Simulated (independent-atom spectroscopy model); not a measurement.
**MnSnO₃: X-ray fluorescence**

Material: MnSnO₃, density 6.122 g/cm³ (from a cell in the Crystallography Open Database). Calculated with the Sherman equation for a thick sample under monochromatic light: primary fluorescence only, ideal detector. Only a fixed set of main lines is modelled (Kα, Kβ; from Sc Lℓ, Lη, Lα, Lβ1-4,6,15, Lγ1-3; from Gd Mα and Mβ, which are rough), and Siegbahn partners within 80 eV are merged at their weighted mean. Lines under 1 keV or 0.3 % are left out.

Conditions: 17.479 keV photons, incidence 90°, take-off 30° from the surface.

```tsv
energy (keV)	assignment	relative intensity	depth (μm)
3.045	Sn Lℓ	0.51	1.7
3.443	Sn Lα1,2	18.7	2.3
3.663	Sn Lβ1	10.3	2.7
3.734	Sn Lβ3,4	9.0	2.8
3.905	Sn Lβ2,15	3.0	3.1
4.132	Sn Lγ1	0.71	1.5
4.376	Sn Lγ2,3	0.84	1.3
5.895	Mn Kα1,2	100.0	2.4
6.490	Mn Kβ1,3	17.0	3.1
```

The depth is the 1/e sampling depth of each line in this geometry.

Q: How do the shares of the listed intensity compare with the atomic fractions?

A: Mn: 73.1 % of the intensity, 20.0 % of the atoms; Sn: 26.9 % of the intensity, 20.0 % of the atoms. Excitation, fluorescence yield and absorption in the matrix differ from line to line. No peak is listed for O (not excited, outside the range or under the cut).
